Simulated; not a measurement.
The geometry is COD entry 1538667, unchecked; take it as a test cell. The listed cell was then made from it by scaling, straining or moving an atom.

NbN: DFT, LDA, all-electron LAPW, scalar-relativistic. What sets it apart from a plain run of this crystal: zz strain of -2 %.

Command: `dft run input.yaml --threads 1 --pin off --max-ram 3072MiB --backend cpu --events-out ev --progress --plain --runs-dir out` The run took 27 s on 1 thread of Intel(R) Xeon(R) 6975P-C (Granite Rapids), on a shared host, peak memory 0.8 GiB.

```yaml
crystal:
  lattice:
    - [0.0, 2.1945, 2.15061]
    - [2.1945, 0.0, 2.15061]
    - [2.1945, 2.1945, 0.0]
  atoms:
    - { symbol: Nb, position: [0.5, 0.5, 0.5] }
    - { symbol: "N", position: [0.0, 0.0, 0.0] }
kpoints:
  mp_grid: { grid: [13, 13, 13] }
  band_path:
    path:
      - [0.0, 0.0, 0.0]
      - [0.0, 0.5, 0.5]
      - [0.25, 0.75, 0.5]
      - [0.0, 0.5, 0.0]
      - [0.0, 0.0, 0.0]
      - [0.5, 0.5, 0.0]
      - [0.3801541025, 0.6198458975, 0.0]
      - [-0.3801541025, 0.3801541025, 0.0]
      - [0.0, 0.0, 0.0]
    npoints: 5
scf:
  occupations: { method: fermi_dirac, width: 0.08 }
hamiltonian:
  xc: lda
  pseudopotentials: { kind: all_electron, lapw: { basis_error: 0.00025 } }
output:
  forces: true
  stress: true
  eigenvalues: true
```

Output (standing set-up lines are left out):

```
LAPW: plane waves up to 9.973 Å⁻¹, error target 2.5e-4 eV per atom; small_component_spin mean_spin; N in spheres of 0.984 Å, 7 of its electrons in bands, Dirac shells []; Nb in spheres of 1.167 Å, 31 of its electrons in bands, Dirac shells []
Crystal: 2 atoms, lattice volume = 20.714 Å³
Basis set: ecut = 378.9293352838246 eV, 331 PW (Γ), exchange–correlation at level 2
Symmetry: 16 space group operations
Space group: I4/mmm (ITA 139), of the structure as read, at distance tolerance 2.7e-5 Å
k-points: 196 of 2197
iter 1 solved again at ethr=1.89e-2 eV; its pass at ethr=1.00e-1 eV (dr2=7.19e0 eV) is discarded
SCF iter   1: F=—  HF=-105322.024447 eV  |F-HF|=—  |Δ(HF+E_count)|=         —  Δρ=1.68e-1  dr2=7.19e0  ethr=1.89e-2  ⟨swp⟩=2.0  Hψ=55023  notcnv=0
automatic band count: the SCF goes on with 27 bands, as 23 were too few: the levels above may hold too much charge
preconditioner: auto → Kerker (q_TF=auto, 3.019 Å⁻¹)  [metal: Δε(μ)=0.060 eV  Ē_g=24.937 eV  σ=0.080 eV  W_gap=0.18  n_scr=14 (ndim 8)  ℏωp=32.6 eV  f_vac=0.000  D(μ)=0.79/eV (n_scr^D=8)]
iter 2 solved again at ethr=3.83e-4 eV; its pass at ethr=1.89e-2 eV (dr2=1.46e-1 eV) is discarded
SCF iter   2: F=—  HF=-105318.904053 eV  |F-HF|=—  |Δ(HF+E_count)|=    3.12e0  Δρ=2.95e-2  dr2=1.45e-1  ethr=3.83e-4  ⟨swp⟩=2.1  Hψ=25747  notcnv=0
SCF iter   3: F=—  HF=-105318.779138 eV  |F-HF|=—  |Δ(HF+E_count)|=   1.25e-1  Δρ=4.24e-2  dr2=5.15e-1  ethr=3.83e-4  ⟨swp⟩=2.1  Hψ=16250  notcnv=0
SCF iter   4: F=—  HF=-105318.675397 eV  |F-HF|=—  |Δ(HF+E_count)|=         —  Δρ=7.67e-3  dr2=4.55e-3  ethr=3.83e-4  ⟨swp⟩=2.0  Hψ=15647  notcnv=0
the basis was enlarged: its passes take 268.7 KiB over the memory plan, 1 of 1 planned eigensolver slots
SCF iter   5: F=—  HF=-105318.666523 eV  |F-HF|=—  |Δ(HF+E_count)|=   8.87e-3  Δρ=2.75e-3  dr2=1.65e-3  ethr=1.20e-5  ⟨swp⟩=2.2  Hψ=14846  notcnv=0
SCF iter   6: F=—  HF=-105318.665479 eV  |F-HF|=—  |Δ(HF+E_count)|=   1.04e-3  Δρ=1.11e-3  dr2=3.40e-4  ethr=4.34e-6  ⟨swp⟩=2.0  Hψ=14802  notcnv=0
SCF iter   7: F=—  HF=-105318.665422 eV  |F-HF|=—  |Δ(HF+E_count)|=   5.68e-5  Δρ=2.78e-4  dr2=1.43e-5  ethr=8.95e-7  ⟨swp⟩=2.0  Hψ=14804  notcnv=0
SCF iter   8: F=—  HF=-105318.665420 eV  |F-HF|=—  |Δ(HF+E_count)|=   1.46e-6  Δρ=6.35e-5  dr2=9.57e-7  ethr=3.77e-8  ⟨swp⟩=2.0  Hψ=14802  notcnv=0
SCF iter   9: F=-105318.665420 eV  HF=-105318.665420 eV  |F-HF|=2.60e-9  |Δ(HF+E_count)|=   2.65e-7  Δρ=9.54e-6  dr2=1.43e-8  ethr=2.52e-9  ⟨swp⟩=2.0  Hψ=14802  notcnv=0
SCF 1 converged in 9 iterations: F = -105318.665420 eV  dr2 = 1.43e-8
NSCF: frozen V_eff on 41 k-points
SCF converged after 9 iterations
Free energy (F): -105318.665420 eV
Harris-Foulkes:  -105318.665420 eV  (|F-HF|=2.60e-9)
Internal energy: -105318.647590 eV  (E = F + TS)
E sigma→0 (E₀):  -105318.656505 eV
Entropy (-TS):   -0.017830 eV (-8.915 meV/atom)
Fermi energy:    22.765223 eV
--- Per-component energies (eV) ---
  E_band       = -5139.677501
  E_kinetic    = 108870.761461
  E_xc         = -3308.190645
  E_electrostatic = -210881.218406  (all electrons and nuclei)
  E_smearing   = -0.017830  (= −TS)
  E_closure    = 0.000000  (closes the sum)
  E_atoms      = -105295.809283  (free atoms, spherical and without spin; not in F)
  Σ components = -105318.665420   (vs F -105318.665420, Δ=0.00e0)
  Basis errors (estimates in eV, not in F): energy 8.9e-5 per atom: plane waves 8.1e-5 (4.6e-5 summed), levels above the bands 6.2e-90, relativity 1.1e-8, radial functions 7.9e-6, core shells 4.1e-12; eigenvalues (radial functions only) 9.0e-6; not estimated: angular momenta, meshes, grids; target (lapw.basis_error) 2.5e-4; muffin-tin radii N 0.984 Å, Nb 1.167 Å
--- Forces (eV/Å), atoms counted from 1 ---
  atom   1  Nb     0.00000000     0.00000000     0.00000000
  atom   2  N     -0.00000000     0.00000000     0.00000000
  max |Σ_I F_I| component: 1.18e-30 eV/Å
--- Stress (GPa, compression-positive) ---
       -5.206494       0.000000       0.000000
        0.000000      -5.206494       0.000000
        0.000000       0.000000       8.578270
  P = ⅓ Tr σ = -0.6116 GPa (-6.116 kbar)
--- Band table (eV; the first three rows and the last of 196) ---
  k-point 0: bands = ["-412.5004", "-351.8273", "-321.1192", "-321.1192", "-321.1154", "-171.3887", "-171.3840", "-171.3649", "-171.3629", "-171.3629", "-33.4479", "-9.1409", "-9.1335", "-9.1335", "5.1923", "19.3199", "19.3199", "19.4277", "20.5917", "20.5917", "20.8241", "22.4529", "22.6642", "26.3408", "32.1243", "45.6017", "46.1071"]
  k-point 1: bands = ["-412.5004", "-351.8273", "-321.1192", "-321.1192", "-321.1154", "-171.3887", "-171.3840", "-171.3649", "-171.3629", "-171.3629", "-33.4393", "-9.2094", "-9.1429", "-9.1404", "5.3310", "18.6580", "18.7731", "18.8639", "20.8287", "20.9036", "21.0894", "23.0625", "23.2902", "26.6810", "32.5272", "44.4565", "45.1407"]
  k-point 2: bands = ["-412.5004", "-351.8273", "-321.1192", "-321.1192", "-321.1154", "-171.3887", "-171.3840", "-171.3649", "-171.3629", "-171.3629", "-33.4151", "-9.4072", "-9.1593", "-9.1564", "5.7196", "17.4320", "17.8318", "17.9048", "21.3270", "21.3946", "21.5557", "24.3766", "24.6358", "27.5153", "33.5757", "42.3909", "43.2422"]
  k-point 195: bands = ["-412.5004", "-351.8273", "-321.1192", "-321.1192", "-321.1154", "-171.3886", "-171.3840", "-171.3649", "-171.3629", "-171.3629", "-33.2365", "-10.0917", "-9.5601", "-9.5201", "5.9383", "17.1353", "17.2501", "18.4058", "18.9193", "24.7839", "25.6129", "25.6193", "27.2676", "32.3688", "32.6681", "39.0160", "39.6032"]
```
